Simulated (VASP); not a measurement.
## Li3BrO: single point with LDA

The system is Li3BrO.

```
CELL_PARAMETERS angstrom
4.05600 0.00000 0.00000
0.00000 4.05600 0.00000
0.00000 0.00000 4.05600
ATOMIC_POSITIONS crystal
Br 0.50000 0.50000 0.50000
O 0.00000 0.00000 0.00000
Li 0.00000 0.00000 0.50000
Li 0.00000 0.50000 0.00000
Li 0.50000 0.00000 0.00000
```

```json
{
 "Program": "VASP 6.6.1",
 "Task": "single point",
 "Functional": "LDA",
 "Potentials or basis": "VASP PAW LDA potentials, release 64 (Br, O, Li)",
 "Cutoff": "500 eV",
 "k mesh": "7 × 7 × 7",
 "Occupations": "gaussian, width 0.05 eV",
 "Spin": "no spin polarisation"
}
```

```json
{
  "Pressure": "-5.8 GPa",
  "Band gap on the k mesh": "3.99 eV, indirect (least direct gap 4.31 eV)"
}
```

Levels at points of the mesh, in eV from the valence-band top:
```csv
k point,band 4,band 5,band 6,band 7,band 8,band 9,band 10,band 11,band 12
"(0.00, 0.00, 0.00)",-2.74,-2.74,-0.36,-0.36,-0.36,3.99,6.08,6.08,10.85
```

It took 12 s on 1 thread of Intel(R) Xeon(R) Platinum 8488C (Sapphire Rapids), on a shared host, peak memory 0.15 GiB.

Caveat: an odd mesh through Γ misses points on the zone boundary, where band edges often lie. As with any semilocal functional, this LDA gap is likely too small.
